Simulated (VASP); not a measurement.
CdPS3:

```
Cd S P
1.0
     3.12669    1.80519    6.73378
    -3.12669    1.80519    6.73378
     0.00000   -3.61039    6.73378
Cd S P
2 6 2
Direct
  0.33414 0.33414 0.33414
  0.66586 0.66586 0.66586
  0.22695 0.60496 0.91768
  0.39504 0.08232 0.77305
  0.08232 0.77305 0.39504
  0.77305 0.39504 0.08232
  0.60496 0.91768 0.22695
  0.91768 0.22695 0.60496
  0.05530 0.05530 0.05530
  0.94470 0.94470 0.94470
```

Measurements of this composition are mostly on another form, of space group No. 12.

```yaml
Program: VASP 6.6.1
Task: single point
Functional: PBE
Potentials_or_basis: VASP PAW PBE potentials, release 64 (Cd, S, P)
Cutoff: 520 eV
k_mesh: 5 × 5 × 5
Occupations: fermi-dirac, width 0.05 eV
Spin: no spin polarisation
```

On this cell: pressure 1.9 GPa; largest force 0.260 eV/Å; band gap on the k mesh 1.86 eV, indirect (least direct gap 2.27 eV).

The same run follows on a disturbed copy (atoms moved at random, drawn with an rms of 0.05 Å):

```
CELL_PARAMETERS angstrom
3.12669 1.80519 6.73378
-3.12669 1.80519 6.73378
0.00000 -3.61039 6.73378
ATOMIC_POSITIONS crystal
Cd 0.33540 0.33252 0.33111
Cd 0.66460 0.67547 0.65812
S 0.23203 0.59799 0.91552
S 0.39304 0.08297 0.77150
S 0.08661 0.77769 0.39409
S 0.77373 0.38695 0.08227
S 0.60767 0.91346 0.22836
S 0.91337 0.22514 0.60363
P 0.05501 0.05277 0.05227
P 0.94160 0.94049 0.95195
```

What changes?

The energy moves by +7.8 meV/atom; pressure 1.8 GPa; largest force 1.438 eV/Å; band gap on the k mesh 1.86 eV, indirect (least direct gap 2.25 eV).

Forces on the atoms (eV/Å):
```
Cd  -0.231 -0.076 -0.025
Cd   0.247 -0.150  0.041
S   -0.330 -0.043  0.147
S    0.120  0.301  0.112
S    0.120 -0.068 -0.259
S   -0.656  0.112  0.274
S   -0.322 -0.595 -0.406
S    0.198 -0.342  0.301
P    0.345 -0.289  0.510
P    0.509  1.151 -0.695
```

Stress tensor (GPa, compression positive):
```
 1.70  0.61 -0.11
 0.61  1.72  0.47
-0.11  0.47  1.96
```

Caveats: an odd mesh through Γ misses points on the zone boundary, where band edges often lie.

Run times: of two timed runs behind this (PBE single point; inputs of 10 atoms), the shorter took 9.5 min of wall time and the longer 25 min, on one MPI rank of AMD EPYC 7R13 (Zen 3). Launch command: `mpirun -np 1 vasp_std > vasp.out`. The hosts were shared with other jobs, which can slow a run.
